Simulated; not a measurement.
## C: checking an input

We look at C: a measured crystal structure (space group Fd-3m), with 2 atoms per cell. Source: COD entry 9012298; the sample's temperature and pressure aren't taken into account, and it need not be the stable phase.

All numbers below come from DFT, r2SCAN, PAW, plane waves, scalar-relativistic (development build ahead of 0.2.0).

```yaml
crystal:
  lattice:
    - [0.0, 1.78344, 1.78344]
    - [1.78344, 0.0, 1.78344]
    - [1.78344, 1.78344, 0.0]
  atoms:
    - { symbol: C, position: [0.5, 0.5, 0.5] }
    - { symbol: C, position: [0.75, 0.75, 0.75] }
hamiltonian:
  xc: r2scan
  pseudopotentials: { kind: paw }
basis:
  ecutwfc: 500
kpoints:
  mp_grid: { grid: [12, 12, 12] }
scf:
  occupations: { method: gaussian, width: 0.05 }
  lower_state_search: "off"
  maxiter: 80
output:
  forces: true
  stress: true
```

Gaps of semilocal functionals run low against measured ones.

The run was started with:
```sh
dft run input.yaml --threads 2 --pin off --max-ram 5120MiB --backend cpu --events-out ev --progress --plain --runs-dir out
```

Machine: 2 threads of Arm Neoverse V2, with other jobs on the host.

Problem. Does the program run this input?

Solution. No, it refuses it: YAML parse error: error: line 19 column 3: unknown field `maxiter`, expected one of max_iter, algorithm, n_extra_bands, self_checks, convergence, lower_state_search, omitted_lower_state_checks, lower_solution_reach, mixing, occupations, eigensolver, initial_density, exx [...]

Problem. What has to change?

Solution. The fault: misspelt key scf.maxiter. The key is scf.max_iter. Without it the same cell converges in 6 iterations, with a gap of 4.37 eV on the k-mesh.
